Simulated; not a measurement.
ZrSe3:

```
Zr Se
1.0
     5.41090    0.00000    0.00000
     0.00000    3.74880    0.00000
    -1.22942    0.00000    9.36363
Zr Se
2 6
Cartesian
  3.4459 2.8116 3.2211
  0.7356 0.9372 6.1425
  -0.4156 2.8116 7.7812
  4.5971 0.9372 1.5825
  1.9280 2.8116 7.7344
  2.2535 0.9372 1.6293
  0.7395 2.8116 4.1762
  3.4420 0.9372 5.1875
```

Base run:

* Program: an electronic-structure code
* Functional: PBEsol
* Potentials or basis: built-in PAW
* Cutoff: 420 eV (not typed: the program's choice for these potentials)
* k mesh: 5 × 7 × 3
* Occupations: fermi-dirac, width 0.05 eV
* Spin: no spin polarisation
* Hubbard terms: Zr d U = 5 eV

Its results: band gap on the k mesh 0.72 eV, indirect (least direct gap 0.97 eV); pressure 2.7 GPa; largest force 0.468 eV/Å.

Task: After a change of settings the same cell gave: band gap on the k mesh 0.80 eV, indirect (least direct gap 1.05 eV); pressure 5.0 GPa; largest force 0.675 eV/Å. Which change was it?
A. hubbard terms from Zr d U = 5 eV to Zr d U = 8 eV
B. hubbard terms from Zr d U = 5 eV to none; hubbard projectors from ortho-atomic (the default) to none
C. hubbard terms from Zr d U = 5 eV to Zr d U = 2 eV

Result: A.

Caveats: the k mesh misses the band edges, so the gap on the mesh is wider than the one along the path; this functional lacks dispersion, which binds the layers, so the pressure and a relaxed spacing across them are unreliable; the PAW data sets come from PBE, with cores solved anew for the run's functional, which leaves a small shift of forces and pressure.

Wall time of the runs with 8 atoms in the input: PBEsol+U band structure (7 runs), 25 to 36 s each; PBEsol band structure, 30 s. They ran on 4 threads of Arm Neoverse V1. Launch command: `dft run input.yaml --threads 4 --pin off --max-ram 11264MiB --backend cpu --events-out ev --progress --plain --runs-dir out`. This isn't a like-for-like benchmark. The hosts were shared with other jobs. The program was a development build.
